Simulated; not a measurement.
**Polymorphs of K3As**

All numbers below come from an electronic-structure code, DFT PBE, scalar-relativistic, plane waves, PAW. All cells share a 420 eV cutoff and Γ-centred k meshes spaced at most 0.3 Å⁻¹ (0.19 for metals, 2π included).

All energies are static (0 K, no zero-point motion). Only the structures computed here compete, so a lower one can exist. The k mesh leaves about 4 meV/atom of noise in metals. No run is spin-polarised.

```
#           started from         space group  atoms  V (Å³/atom)  ΔE (meV/atom)  gap on mesh (eV)
1          database cell  P6_3/mmc (No. 194)      8         38.5              0              0.11
2  anti-BiF3 (D0_3) type     Fm-3m (No. 225)      4         34.4             49              0.51
3      Cu3Au (L1_2) type     Pm-3m (No. 221)      4         36.7            201              0.00
```

The lowest structure: Space group P6_3/mmc (No. 194), hexagonal, a = 5.855 Å, c = 10.381 Å. K on Wyckoff site b (2 atoms of the primitive cell) is coordinated by 3 As at 3.38 Å and 6 K at 3.82 Å; around K on Wyckoff site f (4 atoms of the primitive cell) lie 1 As at 3.42 Å, 7 K at 3.55–3.82 Å and 3 As at 3.82 Å; As has 5 K at 3.38–3.42 Å and 6 K at 3.82 Å. Its energy against the elements is -0.333 eV/atom. Energies over the elements count from the lowest elemental structures computed at the same level, with no empirical corrections.

```cif
data_structure
_symmetry_space_group_name_H-M 'P6_3/mmc'
_symmetry_Int_Tables_number 194
_cell_length_a 5.8546
_cell_length_b 5.8546
_cell_length_c 10.3809
_cell_angle_alpha 90.000
_cell_angle_beta 90.000
_cell_angle_gamma 120.000
_cell_volume 308.15
loop_
_atom_site_label
_atom_site_type_symbol
_atom_site_symmetry_multiplicity
_atom_site_Wyckoff_symbol
_atom_site_fract_x
_atom_site_fract_y
_atom_site_fract_z
_atom_site_occupancy
K1 K 2 b 0.00000 0.00000 0.25000 1
K2 K 4 f 0.33333 0.66667 0.57902 1
As1 As 2 c 0.33333 0.66667 0.25000 1
```

The second: Space group Fm-3m (No. 225), cubic, a = 8.196 Å. K on Wyckoff site b (1 atom of the primitive cell) is coordinated by 8 K at 3.55 Å and 6 As at 4.10 Å; K on Wyckoff site c (2 atoms of the primitive cell) is coordinated by 4 As at 3.55 Å, 4 K at 3.55 Å and 6 K at 4.10 Å; around As lie 8 K at 3.55 Å and 6 K at 4.10 Å.

**Question.** Which structure would take over first under pressure, if all were incompressible?

**Answer.** Number 2, Fm-3m (No. 225), has the least ΔE/ΔV: 49 meV/atom over 38.52 − 34.40 Å³/atom, about 1.9 GPa. This crude estimate ignores compression.

Cost: 4 runs of about 3.1 core-minutes in all, on Intel Xeon Platinum 8259CL (Skylake/Cascade Lake), Arm Neoverse V2 (shared hosts).